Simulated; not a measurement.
Crystal: SnAs.

```
CELL_PARAMETERS angstrom
0.00000 2.84050 2.84050
2.84050 0.00000 2.84050
2.84050 2.84050 0.00000
ATOMIC_POSITIONS crystal
Sn 0.00000 0.00000 0.00000
As 0.50000 0.50000 0.50000
```

A run of the program on this cell left the log below. Logs are shortened: lines on timing, memory, paths and dates and some standing lists are left out, and cuts for length are marked.

```text
Warning: RAYON_NUM_THREADS=1 ignored (pool sized by the plan → 1); use --threads N
LAPW: plane waves up to 7.728 Å⁻¹, error target 1.0e-3 eV per atom; Dirac's equation on spinors; As in spheres of 1.371 Å, 23 of its electrons in bands; Sn in spheres of 1.469 Å, 22 of its electrons in bands (how accurate: hamiltonian.pseudopotentials.lapw.basis_error, Limitations)
Engine: dft, aarch64-unknown-linux-gnu
Pseudopotentials: kind: all_electron
Pseudopotential: Sn, LAPW, valence charge 22, lapw/all_electron/dirac/gaussian/Sn, Dirac's equation, gaussian nucleus
Pseudopotential: As, LAPW, valence charge 23, lapw/all_electron/dirac/gaussian/As, Dirac's equation, gaussian nucleus
Functional definition: PBE
  parameter kappa = 0.804
  parameter beta = 0.06672455060314922
  exchange = pbe_x(kappa = kappa, mu = beta*pi^2/3)
  correlation = pbe_c(beta = beta)
non-collinear run that drives no moment, with spin-orbit: no starting moment large enough to seed its density (crystal.atoms[].spin), no starting occupations that ask for one, no magnetisation constraint and no magnetic field, so the semilocal B_xc is pinned to zero
Crystal: 2 atoms, lattice volume = 45.837 Å³
[... 38 lines left out ...]
  E_smearing   = -0.006672  (= −TS)
  E_closure    = 0.000000  (closes the sum)
  E_atoms      = -229657.321134  (free atoms, spherical and without spin; not in F)
  Σ components = -229665.868692   (vs F -229665.868692, Δ=0.00e0)
  Basis errors (estimates in eV, not in F): energy 3.4e-4 per atom: plane waves 3.2e-4 (1.8e-4 summed), levels above the bands 7.1e-57, relativity 7.4e-8, radial functions 1.6e-5, core shells 9.5e-9; eigenvalues (radial functions only) 1.3e-6; not estimated: angular momenta, meshes, grids; target (lapw.basis_error) 1.0e-3; muffin-tin radii As 1.371 Å, Sn 1.469 Å
--- Forces (eV/Å), atoms counted from 1 ---
  atom   1  Sn     0.00000000     0.00000000     0.00000000
  atom   2  As    -0.00000000    -0.00000000     0.00000000
  max |Σ_I F_I| component: 2.22e-25 eV/Å
--- Stress (GPa, compression-positive) ---
        4.534645       0.000000       0.000000
        0.000000       4.534645       0.000000
        0.000000       0.000000       4.534645
  P = ⅓ Tr σ = 4.5346 GPa (45.346 kbar)
--- Band table (eV; the first three rows and the last of 16) ---
  k-point 0: bands = ["-171.6444", "-171.6444", "-118.4341", "-118.4341", "-115.9859", "-115.9859", "-113.4126", "-113.4126", "-113.4126", "-113.4126", "-77.0501", "-77.0501", "-69.4863", "-69.4863", "-69.4863", "-69.4863", "-22.4988", "-22.4988", "-22.4988", "-22.4988", "-21.7729", "-21.7729", "-21.7729", "-21.7729", "-21.7690", "-21.7690", "-8.6724", "-8.6724", "-8.6724", "-8.6724", "-7.6392", "-7.6392", "-7.6392", "-7.6392", "-7.6333", "-7.6333", "0.1427", "0.1427", "11.0158", "11.0158", "12.0614", "12.0614", "12.5109", "12.5109", "12.5109", "12.5109", "18.5727", "18.5727", "19.3514", "19.3514", "19.3514", "19.3514", "19.5222", "19.5222"]
  k-point 1: bands = ["-171.6444", "-171.6444", "-118.4341", "-118.4341", "-115.9859", "-115.9859", "-113.4126", "-113.4126", "-113.4126", "-113.4126", "-77.0501", "-77.0501", "-69.4863", "-69.4863", "-69.4863", "-69.4863", "-22.4987", "-22.4987", "-22.4986", "-22.4986", "-21.7728", "-21.7728", "-21.7726", "-21.7726", "-21.7687", "-21.7687", "-8.6732", "-8.6732", "-8.6701", "-8.6701", "-7.6429", "-7.6429", "-7.6365", "-7.6365", "-7.6297", "-7.6297", "0.4799", "0.4799", "8.9101", "8.9101", "12.2496", "12.2496", "12.5445", "12.5445", "13.7927", "13.7927", "17.2016", "17.2016", "17.7095", "17.7095", "17.8076", "17.8076", "19.6505", "19.6505"]
  k-point 2: bands = ["-171.6444", "-171.6444", "-118.4341", "-118.4341", "-115.9859", "-115.9859", "-113.4126", "-113.4126", "-113.4126", "-113.4126", "-77.0501", "-77.0501", "-69.4864", "-69.4864", "-69.4863", "-69.4863", "-22.4985", "-22.4985", "-22.4981", "-22.4981", "-21.7727", "-21.7727", "-21.7720", "-21.7720", "-21.7683", "-21.7683", "-8.6750", "-8.6750", "-8.6658", "-8.6658", "-7.6508", "-7.6508", "-7.6310", "-7.6310", "-7.6221", "-7.6221", "1.4215", "1.4215", "6.3552", "6.3552", "12.4896", "12.4896", "12.7290", "12.7290", "14.3710", "14.3710", "15.4973", "15.4973", "15.8797", "15.8797", "16.4952", "16.4952", "21.1198", "21.1198"]
  k-point 15: bands = ["-171.6444", "-171.6444", "-118.4341", "-118.4341", "-115.9859", "-115.9859", "-113.4126", "-113.4126", "-113.4126", "-113.4126", "-77.0501", "-77.0501", "-69.4864", "-69.4864", "-69.4864", "-69.4864", "-22.4982", "-22.4982", "-22.4980", "-22.4980", "-21.7724", "-21.7724", "-21.7722", "-21.7722", "-21.7679", "-21.7679", "-8.6732", "-8.6732", "-8.6666", "-8.6666", "-7.6551", "-7.6551", "-7.6365", "-7.6365", "-7.6094", "-7.6094", "3.0170", "3.0170", "6.6843", "6.6843", "7.9962", "7.9962", "9.2051", "9.2051", "12.8252", "12.8252", "17.5414", "17.5414", "17.9035", "17.9035", "21.1738", "21.1738", "21.7964", "21.7964"]
```

Write the input and the command behind it.

Band structure with PBE, spin-orbit coupling, no magnetisation. The files as run (others can give the same):

input.yaml
```yaml
crystal:
  lattice:
    - [0.0, 2.8405, 2.8405]
    - [2.8405, 0.0, 2.8405]
    - [2.8405, 2.8405, 0.0]
  atoms:
    - { symbol: Sn, position: [0.0, 0.0, 0.0] }
    - { symbol: As, position: [0.5, 0.5, 0.5] }
kpoints:
  mp_grid: { grid: [6, 6, 6] }
  band_path:
    path:
      - [0.0, 0.0, 0.0]
      - [0.5, 0.0, 0.5]
      - [0.5, 0.25, 0.75]
      - [0.375, 0.375, 0.75]
      - [0.0, 0.0, 0.0]
      - [0.5, 0.5, 0.5]
      - [0.625, 0.25, 0.625]
      - [0.5, 0.25, 0.75]
    npoints: 8
scf:
  occupations: { method: fermi_dirac, width: 0.05 }
hamiltonian:
  xc: pbe
  pseudopotentials: { kind: all_electron, lapw: { basis_error: 0.001 } }
magnetization:
  noncollinear: true
  spin_orbit: true
output:
  forces: true
  stress: true
  eigenvalues: true
```

Potentials or basis: all-electron LAPW, relativistic spinors.
Launch:
```bash
$ dft run input.yaml --threads 1 --pin off --max-ram 3072MiB --backend cpu --events-out ev --progress --plain --runs-dir out
```

Caveat: the k mesh is thin for a metal, which can move the energy by tens of meV per atom.

Run time: the PBE band structure with spin-orbit coupling behind this (2 atoms in its input) needed 80 s of wall time on one thread of Arm Neoverse V1, with a peak memory of 0.41 GiB. The host was shared with other jobs. The program was a development build.
